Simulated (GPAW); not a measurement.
# PtS (P4_2/mmc) in GPAW: further runs, part 2 of 2

GPAW 26.7.0. Earlier steps stand in the parts before.

## Step 4: G0W0 quasiparticle levels, PBE

run.py reads:

```python
import json
import numpy as np
from ase import Atoms
from ase.dft.bandgap import bandgap
from ase.io import write
from gpaw import GPAW, PW
from gpaw.response.g0w0 import G0W0

atoms = Atoms(['Pt', 'Pt', 'S', 'S'],
              cell=[[3.49446173, 0.0, 0.0],
                    [0.0, 3.49446173, 0.0],
                    [0.0, 0.0, 6.11629389]],
              scaled_positions=[[0.0, 0.5, 0.0],
                                [0.5, 0.0, 0.5],
                                [0.0, 0.0, 0.25],
                                [0.0, 0.0, 0.75]],
              pbc=True)

calc = GPAW(mode=PW(450),
            xc='PBE',
            kpts={'size': (2, 2, 2), 'gamma': True},
            occupations={'name': 'fermi-dirac', 'width': 0.001},
            nbands=39,
            convergence={'density': 1e-06},
            symmetry={'point_group': False},
            maxiter=150,
            txt='gpaw.txt')
atoms.calc = calc
energy = atoms.get_potential_energy()
calc.write('gs.gpw')
write('result.traj', atoms)
print(f'Energy: {energy:.6f} eV')
print('Fermi level:', round(calc.get_fermi_level(), 4), 'eV')
print(f'Gap: {bandgap(calc)[0]:.4f} eV, direct: {bandgap(calc, direct=True)[0]:.4f} eV')

calc.diagonalize_full_hamiltonian(nbands=226)
calc.write('full.gpw', mode='all')

ibz = calc.get_ibz_k_points()
gap, vbm, cbm = bandgap(calc, output=None)
gap, direct, _ = bandgap(calc, direct=True, output=None)
gamma = int(np.abs(ibz).sum(1).argmin())
kpts = sorted({gamma, vbm[1], cbm[1], direct[1]})
gw = G0W0(calc='full.gpw',
          filename='gw',
          ecut=120,
          ecut_extrapolation=True,
          relbands=(-2, 2),
          kpts=kpts,
          integrate_gamma='WS',
          ppa=True)
gw.calculate()
results = {mode: {key: np.asarray(r[key]).tolist() for key in ['f', 'eps', 'vxc', 'exx', 'sigma', 'Z', 'qp', 'sigma_eskn']}
           for mode, r in gw.all_results.items()}
json.dump({'kpts': ibz[kpts].tolist(), 'results': results}, open('gw.json', 'w'))
for mode, r in results.items():
    f, qp = np.array(r['f']), np.array(r['qp'])
    print(mode, 'quasiparticle energies (eV):')
    print(qp.round(3))
    print(mode, 'gap:', round(qp[f < 0.5].min() - qp[f > 0.5].max(), 4), 'eV')
```

Potentials or basis: GPAW PAW data sets (gpaw-data 1.2.1), pw.

On the command line:

```bash
$ OMP_NUM_THREADS=1 python run.py
```

gpaw.txt:

```text
__  _  _
 | _ |_)|_||  |
 |__||  | ||/\| - 26.7.0

Input parameters:
  mode=PW(ecut=450.00000000000006),
  convergence={'density': 1e-06},
  kpts=MonkhorstPack(size=(2, 2, 2), gamma=True),
  maxiter=150,
  nbands=39,
  occupations=Occupations(name='fermi-dirac', width=0.001),
  symmetry=Symmetry(point_group=False),
  xc=XC(name='PBE')

Diagonalizing LCAO Hamiltonian
Converting LCAO to pw mode
   .--------.
  /|        |
 * |        |
 | |        |
 S |        |
 | |        |
 | | Pt     |
 | |        |
 S .--------.
 |Pt       /
 *--------*

Atoms  # Å, Bohr magnetons
|   | symbol |        x |        y |        z |    initial magnetic moments |
|---|--------|----------|----------|----------|-----------------------------|
| 0 |     Pt | 0.000000 | 1.747231 | 0.000000 | ( 0.0000,  0.0000,  0.0000) |
| 1 |     Pt | 1.747231 | 0.000000 | 3.058147 | ( 0.0000,  0.0000,  0.0000) |
| 2 |      S | 0.000000 | 0.000000 | 1.529073 | ( 0.0000,  0.0000,  0.0000) |
| 3 |      S | 0.000000 | 0.000000 | 4.587220 | ( 0.0000,  0.0000,  0.0000) |

Unit cell  # Å
| periodic |        x |        y |        z |  lengths |    angles |
|----------|----------|----------|----------|----------|-----------|
|      yes | 3.494462 | 0.000000 | 0.000000 | 3.494462 | 90.000000 |
|      yes | 0.000000 | 3.494462 | 0.000000 | 3.494462 | 90.000000 |
|      yes | 0.000000 | 0.000000 | 6.116294 | 6.116294 | 90.000000 |

[... 116 lines left out ...]

occupation numbers:
  Fermi-Dirac:
    width: 0.0010  # eV

poisson solver:
  ecut: 3600.0000000000005  # eV

xc functional:
  name: PBE with 2 nearest neighbor stencil

convergence criteria:
- Maximum integral of absolute [dens]ity change: 1e-06 electrons / valence electron
- Maximum [total energy] change in last 3 cyles: 0.0005 eV / valence electron
- Maximum integral of absolute [eigenst]ate change: 4e-08 eV^2 / valence electron
maximum number of iterations: 150

SCF iterations
|iter     | |      energy | eigst |  dens |
|---------|-|-------------|-------|-------|
|iter:   1| |  -22.708317 | +0.57 |       |
|iter:   2| |  -22.938767 | -1.09 | -1.21 |
|iter:   3| |  -96.864933 | +0.17 | -1.22 |
|iter:   4| |  -22.609949 | -0.22 | -0.40 |
|iter:   5| |  -22.161775 | -1.52 | -1.47 |
|iter:   6| |  -22.157102 | -3.01 | -1.98 |
|iter:   7| |  -22.156391c| -3.95 | -2.59 |
|iter:   8| |  -22.156038c| -4.55 | -2.83 |
|iter:   9| |  -22.156128c| -5.34 | -3.41 |
|iter:  10| |  -22.156132c| -6.78 | -4.16 |
|iter:  11| |  -22.156131c| -7.51c| -4.36 |
|iter:  12| |  -22.156132c| -7.71c| -4.73 |
|iter:  13| |  -22.156132c| -8.25c| -5.51 |
|iter:  14| |  -22.156132c| -8.50c| -5.91 |
|iter:  15| |  -22.156132c| -9.17c| -6.47c|

Converged in 15 steps
Energy contributions relative to reference atoms: (reference = -1022465.965330)

Energy contributions:
  Kinetic:           5.514461
  Coulomb:          -6.724990
  Zero:             -1.089555
  External:          0.000000
  Xc:              -19.856047
  Entropy:          -0.000000
  Spinorbit:         0.000000
  ----------------------------
  Free energy:     -22.156132
  Extrapolated:    -22.156132

dipole moment: (-34.268074, -34.268075, -20.873470)  # |e|*Ang

Fermi level: 7.536
Eigenvalues  # (at kpt = [0.000, 0.000, 0.000])
| band index |      eig [eV] | occ [0-2] |
|------------|---------------|-----------|
|          0 |       -45.289 |     2.000 |
|        ... |               |           |
|         14 |         4.709 |     2.000 |
|         15 |         4.709 |     2.000 |
|         16 |         5.335 |     2.000 |
|         17 |         5.335 |     2.000 |
|         18 |         5.386 |     2.000 |
|         19 |         5.577 |     2.000 |
[... 8 lines left out ...]
|         28 |        15.008 |     0.000 |
|         29 |        15.008 |     0.000 |
|        ... |               |           |
|         38 |        24.556 |     0.000 |

Gap: 0.356 eV
Transition (v -> c):
  (s=0, k=6, n=21, [0.50, 0.50, 0.00]) -> (s=0, k=6, n=22, [0.50, 0.50, 0.00])
No difference between direct/indirect transitions
# Writing to gs.gpw (mode='')

Matrix size: 1648x1648
# Writing to full.gpw (mode='all')
```

stdout:

```text
Energy: -22.156132 eV
Fermi level: 7.5361 eV
Gap: 0.3556 eV, direct: 0.3556 eV
IBZ(<points: 8, symmetries: 1>)
Occupied bands: 22
Calculating eigenvalues:
  k-points: 2
  Bands: 20-23 (inclusive)
HSE06-eigenvalue shifts:
  min: -5.223 eV
  ave: 0.090 eV
  max: 4.433 eV
GW quasiparticle energies (eV):
[[[ 5.608  5.459 11.296 11.296]
  [ 7.331  7.331  8.731  8.376]]]
GW gap: 1.0449 eV
```

gw.w.txt:

```text
FrequencyGridDescriptor(from 0.000+0.000j to 0.000+27.211j eV, 2 points)
FrequencyGridDescriptor(from 0.000+0.000j to 0.000+27.211j eV, 2 points)

BZ k-points: Symmetries present (total): 1

8 k-points: 2 x 2 x 2 Monkhorst-Pack grid + [1/4,1/4,1/4]
8 k-points in the irreducible part of the Brillouin zone
[... 147 lines left out ...]
  22   0.000  10.843 -22.919 -18.540  -3.792  -0.293   0.774  11.296
  23   0.000  10.843 -22.919 -18.540  -3.793  -0.293   0.774  11.296

k-point 1 (6): (0.500, 0.500, 0.000)                GW
band       f     eps     vxc     exx   sigma  dsigma       Z      qp
                                                                   GW
  20   1.000   7.509 -24.443 -28.865   4.194  -0.285   0.778   7.331
  21   1.000   7.509 -24.443 -28.865   4.194  -0.285   0.778   7.331
  22   0.000   7.864 -27.405 -22.972  -3.311  -0.293   0.773   8.731
  23   0.000   8.755 -10.113  -6.629  -3.952  -0.230   0.813   8.376
```

Hardware: 1 thread of Intel Xeon 6975P-C (Granite Rapids), shared host.

The run converged, but some of its settings lie outside the range that counts as converged, so its numbers aren't taken as properties of the crystal.

Results:

```
Free energy                              : -22.1561 eV
Band gap on the k mesh, mean-field level : 0.36 eV, direct
Quasiparticle gap                        : 1.04 eV
Least direct quasiparticle gap           : 1.04 eV
```

Caveat: the k mesh is coarse (spacing up to 0.90 Å⁻¹), so the values aren't converged; the quasiparticle gap is taken among the few k points that were corrected; the k mesh is too small for a converged quasiparticle gap; the long-wavelength limit can be off by several per cent where d states take part; spin-orbit coupling is left out, which moves the levels of the heavy elements.
